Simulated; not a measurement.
## PtS under changes of volume

One of the cells (18.672 Å³/atom); the others are scaled copies at fixed shape and fractional positions:

```xyz
4
Lattice="3.4945 0.0000 0.0000 0.0000 3.4945 0.0000 0.0000 0.0000 6.1163" Properties=species:S:1:pos:R:3 pbc="T T T"
Pt    0.0000    1.7472    0.0000
Pt    1.7472    0.0000    3.0581
S     0.0000    0.0000    1.5291
S     0.0000    0.0000    4.5872
```

The cell comes from a database or a generator and needn't be the stable form of this composition.

```yaml
Program: an electronic-structure code
Functional: LDA
Potentials_or_basis: all-electron LAPW, scalar-relativistic
Cutoff: 281 eV (chosen from the basis error)
Basis_error_allowed: 0.002 eV/atom
k_mesh: 8 × 8 × 5
Occupations: fermi-dirac, width 0.05 eV
Spin: no spin polarisation
```

```tsv
volume (Å³/atom)	energy over the lowest point (meV/atom)	pressure (GPa)	gap on the mesh (eV)
17.552	5.31	4.2	0.71
17.925	0.00	0.4	0.60
18.298	3.06	-3.0	0.50
18.672	13.53	-5.9	0.41
19.045	30.52	-8.6	0.32
19.419	?	?	?
19.792	81.05	-12.9	0.16
```

Task: What does the run at 19.419 Å³/atom give?

Result: Energy over the lowest point 53.25 meV/atom; pressure -10.9 GPa; gap on the mesh 0.24 eV.

Worked out: A Birch-Murnaghan fit of order 3 (a polynomial in V^(-2/3)) to the other rows has its minimum at 17.97 Å³/atom with B0 = V·E''(V) = 171 GPa and B' = 5.1 at fixed shape and positions, which overstates the stiffness. It gives 53.29 meV/atom at 19.419 Å³/atom, against the run's 53.25, and -dE/dV = -10.9 GPa, against -10.9. A parabola through the other rows of the gap, of slope -4.14 eV per unit of ln V (its deformation potential) there, gives 0.24 eV, against the run's 0.24.

Energies are extrapolated to zero smearing.

Caveats: spin-orbit coupling is left out, which moves the levels of the heavy elements; an odd mesh through Γ misses points on the zone boundary, where band edges often lie.

Cost: 7 timed runs behind this (LDA single point; inputs of 4 atoms) needed 21 to 27 s of wall time each (median 24 s), on 2 threads of AMD EPYC 7R13 (Zen 3). Launch command: `dft run input.yaml --threads 2 --pin off --max-ram 8192MiB --backend cpu --events-out ev --progress --plain --runs-dir out`. The hosts were shared, so the times are rough. The program was a development build.
